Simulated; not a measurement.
BW:

```
W B
1.0
     1.58091   -4.24112    0.00000
     1.58091    4.24112    0.00000
     0.00000    0.00000    3.09513
W B
2 2
Cartesian
  1.5809 3.0145 0.7738
  1.5809 -3.0145 2.3213
  1.5809 0.5176 0.7738
  1.5809 -0.5176 2.3213
```

The cell comes from a database or a generator and needn't be the stable form of this composition.

| Property | Result |
| --- | --- |
| Program | unnamed code |
| Task | relaxation of cell and atoms |
| Functional | PBEsol |
| Potentials or basis | built-in PAW |
| Cutoff | 420 eV (not typed: the program's choice for these potentials) |
| k mesh | 9 × 9 × 9 |
| Occupations | fermi-dirac, width 0.05 eV |
| Spin | no spin polarisation |
| Hubbard terms | W d U = 8 eV |

At the start: volume 10.38 Å³/atom.

Problem. How do energy, volume and symmetry change on relaxing?

Solution. It ends after 6 steps and the volume is 10.39 Å³/atom (+0.1 %); space group Cmcm (No. 63, to 0.05 Å).

Step by step:
```
step  energy change (eV)  largest force (eV/Å)  volume (Å³)
   1              0.0000                0.2018        41.50
   2             -0.0050                0.2531        41.35
   3             -0.0088                0.0228        41.55
   4             -0.0088                0.0111        41.56
   5             -0.0089                0.0047        41.55
   6             -0.0090                0.0048        41.55
```

Final structure:
```yaml
crystal:
  lattice:
    - [1.58417, -4.20019, 0.00000]
    - [1.58417, 4.20019, 0.00000]
    - [0.00000, 0.00000, 3.12253]
  atoms:
    - { symbol: W, position: [0.14511, 0.85489, 0.25000] }
    - { symbol: W, position: [0.85489, 0.14511, 0.75000] }
    - { symbol: B, position: [0.43885, 0.56115, 0.25000] }
    - { symbol: B, position: [0.56115, 0.43885, 0.75000] }
```

Caveat: the plane-wave basis is chosen anew once the cell has moved, so the energies of steps on either side of that aren't comparable; U without spin polarisation on a metal has little footing; the PAW data sets come from PBE, with cores solved anew for the run's functional, which leaves a small shift of forces and pressure; the U is typed as a test and isn't derived for this compound.

The PBEsol+U cell relaxation behind this (4 atoms in its input) took 28 s of wall time on 2 threads of Arm Neoverse V2, with a peak memory of 0.48 GiB. The command was `dft run input.yaml --threads 2 --pin off --max-ram 5632MiB --backend cpu --events-out ev --progress --plain --runs-dir out`. The host was shared, so the time is rough. The program was a development build.
